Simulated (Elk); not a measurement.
## GaP in Elk: convergence with k mesh

Crystal: GaP.

```xyz
2
Lattice="0.0000 2.7252 2.7252 2.7252 0.0000 2.7252 2.7252 2.7252 0.0000" Properties=species:S:1:pos:R:3 pbc="T T T"
Ga    0.0000    0.0000    0.0000
P     4.0879    4.0879    4.0879
```

- Program: Elk 11.2.3 (patched build)
- Task: convergence study
- Functional: PBE
- Potentials or basis: APW+lo
- rgkmax: 8
- k mesh: 2 × 2 × 2
- Occupations: fermi-dirac, width 0.05 eV
- Spin: no spin polarisation

These are the settings of the first run; the series varies k mesh, with any setting tied to it.

Hardware: 4 threads of Intel(R) Xeon(R) Processor @ 2.50GHz (Skylake/Cascade Lake), on a shared host.

Task: The values tried are 2 × 2 × 2, 3 × 3 × 3, 4 × 4 × 4, 5 × 5 × 5, 6 × 6 × 6, 8 × 8 × 8, 10 × 10 × 10, 12 × 12 × 12, loosest first. From which on does the energy stay within 1 meV/atom of the tightest run that finished?

Result: From 10 × 10 × 10 on.

```tsv
k mesh	energy less the tightest run, at zero smearing (meV/atom)	gap on the mesh (eV)	SCF cycles	CPU time (s)	peak memory (GiB)
2 × 2 × 2	1116.34	1.463	17	20	0.12
3 × 3 × 3	250.85	1.698	17	25	0.12
4 × 4 × 4	71.16	1.630	17	42	0.12
5 × 5 × 5	22.68	1.597	17	47	0.12
6 × 6 × 6	7.80	1.652	17	62	0.12
8 × 8 × 8	1.20	1.644	17	95	0.12
10 × 10 × 10	0.10	1.607	17	140	0.13
12 × 12 × 12	0.00	1.596	17	220	0.13
```

Not settled before the last step: the gap on the mesh (to 0.01 eV). Meshes of other sizes hit other points, so gaps and Fermi surfaces needn't settle smoothly. The tightest run that finished is the yardstick and may itself not be fully converged.

Caveat, for the tightest run too: some core charge leaks from the spheres.
